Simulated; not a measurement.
Al2O3:

```xyz
10
Lattice="4.4335 -2.8699 0.0000 4.4335 2.8699 0.0000 -2.1886 0.0000 4.6579" Properties=species:S:1:pos:R:3 pbc="T T T"
Al    6.4838    0.5316    1.9514
Al    0.1946   -0.5316    2.7064
Al    5.3895   -0.5316    4.2804
Al    1.2889    0.5316    0.3775
O     1.7649   -0.6086    1.6533
O     3.8863   -2.6251    1.1645
O     6.0078   -0.6086    0.6756
O     4.9135    0.6086    3.0045
O     2.7921    2.6251    3.4934
O     0.6706    0.6086    3.9822
```

The cell comes from a database or a generator and needn't be the stable form of this composition.

Base run:

```yaml
Program: an electronic-structure code
Functional: revPBE
Potentials_or_basis: built-in PAW
Cutoff: "420 eV (not typed: the program's choice for these potentials)"
k_mesh: 6 × 6 × 6
Occupations: fermi-dirac, width 0.05 eV
Spin: no spin polarisation
```

Its results: band gap on the k mesh 4.76 eV, direct; pressure 3.4 GPa; largest force 0.139 eV/Å.

**Question.** After a change of settings the same cell gave: band gap on the k mesh 4.42 eV, direct; pressure -7.3 GPa; largest force 0.373 eV/Å. Which change was it?
A. functional from revPBE to PBEsol
B. functional from revPBE to LDA
C. functional from revPBE to r2SCAN; cutoff from 420 eV (not typed: the program's choice for these potentials) to 500 eV (not typed: the program's choice for these potentials)
D. functional from revPBE to RPBE

**Answer.** B.

LDA binds more tightly than revPBE, so the same cell stands under less pressure.

Caveats: the PAW data sets come from PBE, with cores solved anew for the run's functional, which leaves a small shift of forces and pressure.

Runs at the PBE level aren't shown here.

Run times: 6 timed runs behind this (inputs of 10 atoms) needed 17 to 33 s of wall time each (median 18 s), on 4 threads of Arm Neoverse V2. Launch command: `dft run input.yaml --threads 4 --pin off --max-ram 11264MiB --backend cpu --events-out ev --progress --plain --runs-dir out`. The hosts were shared, so the times are rough. The program was a development build.
